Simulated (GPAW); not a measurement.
# CaF2 (P4/mmm) in GPAW: convergence with smearing function

Aim: find how far smearing function must go before the results for CaF2 settle, at PBE. This setting moves, with any that are tied to it; all else stays.

All numbers are computed with GPAW 26.7.0; they aren't measurements. Logs are shortened: lines on timing, memory, paths and dates and some standing lists are left out, and cuts for length are marked. The log counts tension as positive stress, the text compression.

### Step 1. The structure

It takes space group P4/mmm (No. 123, tetragonal). The conventional cell has a = 3.750 Å, b = 3.750 Å, c = 3.023 Å, α = 90.00°, β = 90.00°, γ = 90.00°. Ca (site symmetry 4/mmm) is surrounded by 8 F at 2.41 Å. F (site symmetry mmm) has 4 Ca at 2.41 Å and 4 F at 2.65 Å as nearest neighbours.

The cell comes from a database or a generator and needn't be the stable form of this composition.

### Step 2. With smearing function fermi-dirac

Contents of run.py:

```python
from ase.dft.bandgap import bandgap
from ase.io import read, write
from ase.units import GPa
from gpaw import GPAW, PW

atoms = read('POSCAR')

calc = GPAW(mode=PW(800),
            xc='PBE',
            kpts={'size': (6, 6, 7), 'gamma': True},
            occupations={'name': 'fermi-dirac', 'width': 0.1},
            nbands=22,
            convergence={'density': 1e-05, 'energy': 1e-05},
            maxiter=100,
            txt='gpaw.txt')
atoms.calc = calc
energy = atoms.get_potential_energy()
forces = atoms.get_forces()
stress = atoms.get_stress()
calc.write('gs.gpw')
write('result.traj', atoms)
print(f'Energy: {energy:.6f} eV')
print('Forces (eV/A):')
print(forces.round(4))
print('Stress (GPa):', (stress / GPa).round(3))
print('Fermi level:', round(calc.get_fermi_level(), 4), 'eV')
print(f'Gap: {bandgap(calc)[0]:.4f} eV, direct: {bandgap(calc, direct=True)[0]:.4f} eV')
```

Contents of POSCAR:

```
CaF2
1.0
    3.7495730000      0.0000000000      0.0000000000
    0.0000000000      3.7495730000      0.0000000000
    0.0000000000      0.0000000000      3.0228940000
Ca F
1 2
Direct
    0.0000000000      0.0000000000      0.5000000000
    0.5000000000      0.0000000000      0.0000000000
    0.0000000000      0.5000000000      0.0000000000
```

Potentials or basis: GPAW PAW data sets (gpaw-data 1.2.1), pw.

The run is started by

```sh
OMP_NUM_THREADS=1 python run.py
```

gpaw.txt:

```text
__  _  _
 | _ |_)|_||  |
 |__||  | ||/\| - 26.7.0

Input parameters:
  mode=PW(ecut=800.0),
  convergence={'density': 1e-05, 'energy': 1e-05},
  kpts=MonkhorstPack(size=(6, 6, 7), gamma=True),
  maxiter=100,
  nbands=22,
  occupations=Occupations(name='fermi-dirac', width=0.1),
  xc=XC(name='PBE')

Diagonalizing LCAO Hamiltonian
Converting LCAO to pw mode
   .--------.
  /|        |
 * |        |
 | |        |
 Ca.--------.
 |F        /
 *---F----*

Atoms  # Å, Bohr magnetons
|   | symbol |        x |        y |        z |    initial magnetic moments |
|---|--------|----------|----------|----------|-----------------------------|
| 0 |     Ca | 0.000000 | 0.000000 | 1.511447 | ( 0.0000,  0.0000,  0.0000) |
| 1 |      F | 1.874786 | 0.000000 | 0.000000 | ( 0.0000,  0.0000,  0.0000) |
| 2 |      F | 0.000000 | 1.874786 | 0.000000 | ( 0.0000,  0.0000,  0.0000) |

Unit cell  # Å
| periodic |        x |        y |        z |  lengths |    angles |
|----------|----------|----------|----------|----------|-----------|
|      yes | 3.749573 | 0.000000 | 0.000000 | 3.749573 | 90.000000 |
|      yes | 0.000000 | 3.749573 | 0.000000 | 3.749573 | 90.000000 |
|      yes | 0.000000 | 0.000000 | 3.022894 | 3.022894 | 90.000000 |

Number of symmetries: 16
Symmetry operations  # r_c * U_cc + t_c -> r_c
|    | kind |            matrix            |
|----|------|------------------------------|
|  0 |  E   |  1, 0, 0,  0, 1, 0,  0, 0, 1 |
|  1 |  σ   |  1, 0, 0,  0, 1, 0,  0, 0,-1 |
|  2 |  σ   |  1, 0, 0,  0,-1, 0,  0, 0, 1 |
|  3 |  C2  |  1, 0, 0,  0,-1, 0,  0, 0,-1 |
|  4 |  σ   |  0, 1, 0,  1, 0, 0,  0, 0, 1 |
|  5 |  C2  |  0, 1, 0,  1, 0, 0,  0, 0,-1 |
|  6 |  C4  |  0, 1, 0, -1, 0, 0,  0, 0, 1 |
|  7 |  S4  |  0, 1, 0, -1, 0, 0,  0, 0,-1 |
|  8 |  C4  |  0,-1, 0,  1, 0, 0,  0, 0, 1 |
|  9 |  S4  |  0,-1, 0,  1, 0, 0,  0, 0,-1 |
| 10 |  σ   |  0,-1, 0, -1, 0, 0,  0, 0, 1 |
| 11 |  C2  |  0,-1, 0, -1, 0, 0,  0, 0,-1 |
| 12 |  σ   | -1, 0, 0,  0, 1, 0,  0, 0, 1 |
| 13 |  C2  | -1, 0, 0,  0, 1, 0,  0, 0,-1 |
| 14 |  C2  | -1, 0, 0,  0,-1, 0,  0, 0, 1 |
| 15 |  i   | -1, 0, 0,  0,-1, 0,  0, 0,-1 |

BZ-sampling:
  Number of BZ points: 252
  Number of IBZ points: 40

  Monkhorst-Pack size: [6, 6, 7]
  Monkhorst-Pack shift: [0.08333333333333333, 0.08333333333333333, 0.0]

K-points  # in reciprocal-cell coordinates
|     |                                coordinates |     weight |
|-----|--------------------------------------------|------------|
|   0 | (  0.00000000,   0.00000000,   0.00000000) | 0.00396825 |
|   1 | (  0.00000000,   0.00000000,   0.14285714) | 0.00793651 |
|   2 | (  0.00000000,   0.00000000,   0.28571429) | 0.00793651 |
|   3 | (  0.00000000,   0.00000000,   0.42857143) | 0.00793651 |
|   4 | (  0.16666667,   0.00000000,   0.00000000) | 0.01587302 |
|   5 | (  0.16666667,   0.00000000,   0.14285714) | 0.03174603 |
|   6 | (  0.16666667,   0.00000000,   0.28571429) | 0.03174603 |
|   7 | (  0.16666667,   0.00000000,   0.42857143) | 0.03174603 |
|   8 | (  0.16666667,   0.16666667,   0.00000000) | 0.01587302 |
|   9 | (  0.16666667,   0.16666667,   0.14285714) | 0.03174603 |
| ... |                                            |            |
|  39 | (  0.50000000,   0.50000000,   0.42857143) | 0.00793651 |

Plane wave coefficients: 2210
Cutoff: 800.0 eV

Spin-components: 1 (collinear spins)
Bands:           22
Projectors:      15
Spin-degeneracy: 2
Datatype:        complex128

Parallelization:
  kpt:    1
  domain: 1
  band:   1

Density:
  Valence electrons: 24.0
  Components: 1
  Grid points: [25 25 20]
  Charge: 0.0  # |e|

Potential:
  Grid points: [25 25 20]

species:
  Ca:
    name:    Calcium
    Z:       20.0
    valence: 10
    core:    10
    charge:  0.0  # [|e|]
    compensation charges:
      type: gauss
      rc: 0.37  # [Å]
      lmax: 2
    cutoffs:
      filter: 2.10  # [Å]
      core: 1.17  # [Å]
    projectors
    | kind |    occ | energy [eV] | rcut [Å] |
    |------|--------|-------------|----------|
    |   3s |  2.000 |     -47.086 |    1.175 |
    |   4s |  2.000 |      -3.766 |    1.175 |
    |   3p |  6.000 |     -28.008 |    1.154 |
    |    p |        |      -0.797 |    1.154 |
    |    d |        |       0.000 |    0.937 |

    Using partial waves for Ca as LCAO basis

  F:
    name:    Fluorine
    Z:       9.0
    valence: 7
    core:    2
    charge:  0.0  # [|e|]
    compensation charges:
      type: gauss
      rc: 0.20  # [Å]
      lmax: 2
    cutoffs:
      filter: 1.14  # [Å]
      core: 0.74  # [Å]
    projectors
    | kind |    occ | energy [eV] | rcut [Å] |
    |------|--------|-------------|----------|
    |   2s |  2.000 |     -29.898 |    0.635 |
    |   2p |  5.000 |     -11.110 |    0.635 |
    |    s |        |      -2.687 |    0.635 |
    |    p |        |      16.102 |    0.635 |
    |    d |        |       0.000 |    0.635 |

    Using partial waves for F as LCAO basis

Reference energy: -23939.030803  # eV

eigensolver:
  PPCG
  Converge bands: occupied
  niter=2

density mixing:
  MSR1-Mixer
  Pratt-step length: 0.05
  Maximum mixing coefficient: 0.75
  Old densities: 10
  SVD Regularization: 0.005
  Good broyden scale: 1.0
  Trust region scale: 1.0
  Backstep threshold: 4.0
  History deletion threshold: 6.0
  Fourier metric: weight=20.0, sigma=0.015

occupation numbers:
  Fermi-Dirac:
    width: 0.1000  # eV

poisson solver:
  ecut: 6400.0  # eV

xc functional:
  name: PBE with 2 nearest neighbor stencil

convergence criteria:
- Maximum integral of absolute [dens]ity change: 1e-05 electrons / valence electron
- Maximum [total energy] change in last 3 cyles: 1e-05 eV / valence electron
- Maximum integral of absolute [eigenst]ate change: 4e-08 eV^2 / valence electron
maximum number of iterations: 100

SCF iterations
|iter     | |      energy | eigst |  dens |
|---------|-|-------------|-------|-------|
|iter:   1| |  -17.477392 | -0.07 |       |
|iter:   2| |  -17.249454 | -2.11 | -1.12 |
|iter:   3| |  -16.622628 | -0.69 | -1.17 |
|iter:   4| |  -16.634788 | -2.74 | -1.60 |
|iter:   5| |  -16.648218 | -3.28 | -1.89 |
|iter:   6| |  -16.648347 | -5.16 | -2.96 |
|iter:   7| |  -16.648390c| -5.68 | -3.33 |
|iter:   8| |  -16.648391c| -7.34 | -4.08 |
|iter:   9| |  -16.648391c| -7.88c| -4.98 |
|iter:  10| |  -16.648391c| -8.20c| -5.44c|

Converged in 10 steps
Energy contributions relative to reference atoms: (reference = -23939.030803)

Energy contributions:
  Kinetic:          18.094814
  Coulomb:         -16.181985
  Zero:             -0.397257
  External:          0.000000
  Xc:              -18.163963
  Entropy:          -0.000000
  Spinorbit:         0.000000
  ----------------------------
  Free energy:     -16.648391
  Extrapolated:    -16.648391

dipole moment: (-23.563848, -23.563848, -18.044436)  # |e|*Ang

Fermi level: 3.463
Eigenvalues  # (at kpt = [0.000, 0.000, 0.000])
| band index |      eig [eV] | occ [0-2] |
|------------|---------------|-----------|
|          0 |       -36.138 |     2.000 |
|        ... |               |           |
|          4 |       -17.105 |     2.000 |
|          5 |       -16.853 |     2.000 |
|          6 |        -0.926 |     2.000 |
|          7 |        -0.926 |     2.000 |
|          8 |        -0.043 |     2.000 |
|          9 |         0.339 |     2.000 |
[... 8 lines left out ...]
|         18 |        16.845 |     0.000 |
|         19 |        18.592 |     0.000 |
|        ... |               |           |
|         21 |        22.959 |     0.000 |

Gap: 5.167 eV
Transition (v -> c):
  (s=0, k=39, n=11, [0.50, 0.50, 0.43]) -> (s=0, k=0, n=12, [0.00, 0.00, 0.00])
Direct/indirect transitions are different
Direct gap: 5.758 eV
Transition at: (s=0, k=0, n=11, [0.00, 0.00, 0.00])

Forces  # eV/Ang
|       x |        y |       z |
|---------|----------|---------|
| 0.00000 |  0.00000 | 0.00000 |  # Ca   0
| 0.00000 |  0.00000 | 0.00000 |  # F    1
| 0.00000 | -0.00000 | 0.00000 |  # F    2

Stress tensor  # eV/Ang^3
|        x |        y |        z |
|----------|----------|----------|
| 0.008124 | 0.000000 | 0.000000 |
| 0.000000 | 0.008124 | 0.000000 |
| 0.000000 | 0.000000 | 0.008106 |

# Writing to gs.gpw (mode='')
```

stdout:

```text
Energy: -16.648391 eV
Forces (eV/A):
[[ 0.  0.  0.]
 [ 0.  0.  0.]
 [ 0. -0.  0.]]
Stress (GPa): [1.302 1.302 1.299 0.    0.    0.   ]
Fermi level: 3.4632 eV
Gap: 5.1668 eV, direct: 5.7582 eV
```

Run time: 22 s. Hardware: 1 thread of Arm Neoverse V2, shared host; peak memory 0.19 GiB.

Results:

```
Free energy            : -16.6484 eV
Pressure               : -1.3 GPa
Band gap on the k mesh : 5.17 eV, indirect (least direct gap 5.76 eV)
```

### Step 3. With smearing function gaussian

Edit run.py of step 2 so:

```diff
@@ -10,3 +10,3 @@
             kpts={'size': (6, 6, 7), 'gamma': True},
-            occupations={'name': 'fermi-dirac', 'width': 0.1},
+            occupations={'name': 'methfessel-paxton', 'order': 0, 'width': 0.1},
             nbands=22,
```

POSCAR is that of step 2.

Potentials or basis: GPAW PAW data sets (gpaw-data 1.2.1), pw.

The run is started by

```sh
OMP_NUM_THREADS=1 python run.py
```

Run time: 22 s. Hardware: 1 thread of Arm Neoverse V2, shared host; peak memory 0.19 GiB.

It converged, with:

- Free energy: -16.6484 eV
- Pressure: -1.3 GPa
- Band gap on the k mesh: 5.17 eV, indirect (least direct gap 5.76 eV)

### Step 4. With smearing function marzari-vanderbilt

Edit run.py of step 3 so:

```diff
@@ -10,3 +10,3 @@
             kpts={'size': (6, 6, 7), 'gamma': True},
-            occupations={'name': 'methfessel-paxton', 'order': 0, 'width': 0.1},
+            occupations={'name': 'marzari-vanderbilt', 'width': 0.1},
             nbands=22,
```

POSCAR is that of step 3.

The run is started by

```sh
OMP_NUM_THREADS=1 python run.py
```

Run time: 22 s. Hardware: 1 thread of Arm Neoverse V2, shared host; peak memory 0.19 GiB.

It converged, with:

```yaml
Free_energy: -16.6484 eV
Pressure: -1.3 GPa
Band_gap_on_the_k_mesh: 5.17 eV, indirect (least direct gap 5.76 eV)
```

### Step 5. With smearing function methfessel-paxton

Edit run.py of step 4 so:

```diff
@@ -10,3 +10,3 @@
             kpts={'size': (6, 6, 7), 'gamma': True},
-            occupations={'name': 'marzari-vanderbilt', 'width': 0.1},
+            occupations={'name': 'methfessel-paxton', 'width': 0.1, 'order': 1},
             nbands=22,
```

POSCAR is that of step 4.

The run is started by

```sh
OMP_NUM_THREADS=1 python run.py
```

Wall time 22 s (1 thread of Arm Neoverse V2, shared host); peak memory 0.19 GiB.

Results (log left out):

* Free energy: -16.6484 eV
* Pressure: -1.3 GPa
* Band gap on the k mesh: 5.17 eV, indirect (least direct gap 5.76 eV)

### Step 6. With smearing function tetrahedron-method

Edit run.py of step 5 so:

```diff
@@ -10,3 +10,3 @@
             kpts={'size': (6, 6, 7), 'gamma': True},
-            occupations={'name': 'methfessel-paxton', 'width': 0.1, 'order': 1},
+            occupations={'name': 'tetrahedron-method'},
             nbands=22,
```

POSCAR is that of step 5.

Potentials or basis: GPAW PAW data sets (gpaw-data 1.2.1), pw.

The run is started by

```sh
OMP_NUM_THREADS=1 python run.py
```

Wall time 22 s (1 thread of Arm Neoverse V2, shared host); peak memory 0.19 GiB.

Results (log left out):

```yaml
Free_energy: -16.6484 eV
Pressure: -1.3 GPa
Band_gap_on_the_k_mesh: 5.17 eV, indirect (least direct gap 5.76 eV)
```

### Step 7. With smearing function improved-tetrahedron-method

Edit run.py of step 6 so:

```diff
@@ -10,3 +10,3 @@
             kpts={'size': (6, 6, 7), 'gamma': True},
-            occupations={'name': 'tetrahedron-method'},
+            occupations={'name': 'improved-tetrahedron-method'},
             nbands=22,
```

POSCAR is that of step 6.

The run is started by

```sh
OMP_NUM_THREADS=1 python run.py
```

It took 23 s on 1 thread of Arm Neoverse V2, shared host; peak memory 0.19 GiB.

Results (log left out):

```yaml
Free_energy: -16.6484 eV
Pressure: -1.3 GPa
Band_gap_on_the_k_mesh: 5.17 eV, indirect (least direct gap 5.76 eV)
```

### Step 8. With smearing function fixed

Edit run.py of step 7 so:

```diff
@@ -10,3 +10,3 @@
             kpts={'size': (6, 6, 7), 'gamma': True},
-            occupations={'name': 'improved-tetrahedron-method'},
+            occupations={'width': 0.0},
             nbands=22,
```

POSCAR is that of step 7.

The run is started by

```sh
OMP_NUM_THREADS=1 python run.py
```

Wall time 22 s (1 thread of Arm Neoverse V2, shared host); peak memory 0.19 GiB.

The run converged. Its results:

```yaml
Free_energy: -16.6484 eV
Pressure: -1.3 GPa
Band_gap_on_the_k_mesh: 5.17 eV, indirect (least direct gap 5.76 eV)
```

### Step 9. Summary

```tsv
smearing function	energy less the tightest run, at zero smearing (meV/atom)	SCF cycles	CPU time (s)	peak memory (GiB)
fermi-dirac	0.00	10	22	0.19
gaussian	0.00	10	22	0.19
marzari-vanderbilt	0.00	10	22	0.19
methfessel-paxton	0.00	10	22	0.19
tetrahedron-method	0.00	10	22	0.19
improved-tetrahedron-method	0.00	10	22	0.19
fixed	0.00	10	22	0.19
```

Against the tightest run, the energy stays within 1 meV/atom from fermi-dirac on. The tightest run that finished is the yardstick and may itself not be fully converged.

Caveats: an odd mesh through Γ misses points on the zone boundary, where band edges often lie.
